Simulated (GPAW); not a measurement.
Input of a GPAW 26.7.0 run:

File run.py:

```python
from ase import Atoms
from ase.dft.bandgap import bandgap
from ase.io import write
from ase.units import GPa
from gpaw import GPAW, PW

atoms = Atoms(['Sb', 'Sb', 'Mg', 'Mg', 'Mg'],
              cell=[[4.582, 0.0, 0.0],
                    [-2.291, 3.9681284001, 0.0],
                    [0.0, 0.0, 7.244]],
              scaled_positions=[[0.6666666667, 0.3333333333, 0.765],
                                [0.3333333333, 0.6666666667, 0.235],
                                [0.0, 0.0, 0.0],
                                [0.6666666667, 0.3333333333, 0.37],
                                [0.3333333333, 0.6666666667, 0.63]],
              pbc=True)

calc = GPAW(mode=PW(800),
            xc='MGGA_X_R2SCAN+MGGA_C_R2SCAN',
            kpts={'size': (5, 5, 3), 'gamma': True},
            occupations={'name': 'fermi-dirac', 'width': 0.05},
            nbands=47,
            convergence={'density': 1e-05, 'energy': 1e-05},
            maxiter=150,
            txt='gpaw.txt')
atoms.calc = calc
energy = atoms.get_potential_energy()
forces = atoms.get_forces()
stress = atoms.get_stress()
calc.write('gs.gpw')
write('result.traj', atoms)
print(f'Energy: {energy:.6f} eV')
print('Forces (eV/A):')
print(forces.round(4))
print('Stress (GPa):', (stress / GPa).round(3))
print('Fermi level:', round(calc.get_fermi_level(), 4), 'eV')
print(f'Gap: {bandgap(calc)[0]:.4f} eV, direct: {bandgap(calc, direct=True)[0]:.4f} eV')

path = atoms.cell.bandpath('GMKGALHA,LM,KH', npoints=60, eps=1e-4)
bs_calc = calc.fixed_density(kpts=path, symmetry='off', nbands=73,
                             convergence={'bands': 'CBM+6.0', 'eigenstates': 1e-6}, txt='bands.txt')
bs = bs_calc.band_structure()
bs.write('bs.json')
print(f'Gap on the path: {bandgap(bs_calc)[0]:.4f} eV')
```

Potentials or basis: GPAW PAW data sets (gpaw-data 1.2.1), pw.

Launch:

```console
$ OMP_NUM_THREADS=1 python run.py
```

(1) Predict the band gap along the path.

(2) What does it give for the band gap on the k mesh?

(3) Estimate the largest force.

Results:

(1) 0.64 eV, indirect (least direct gap 1.84 eV).

(2) 0.70 eV, indirect (least direct gap 1.87 eV).

(3) 0.328 eV/Å.

Caveat: the PAW data sets were made with another functional, which shifts forces and pressure a little; spin-orbit coupling is left out, which moves the levels of the heavy elements.

The r2SCAN band structure behind this (5 atoms in its input) took 19 min (wall time) on one thread of Arm Neoverse V2. The host was shared with other jobs, which can slow a run.
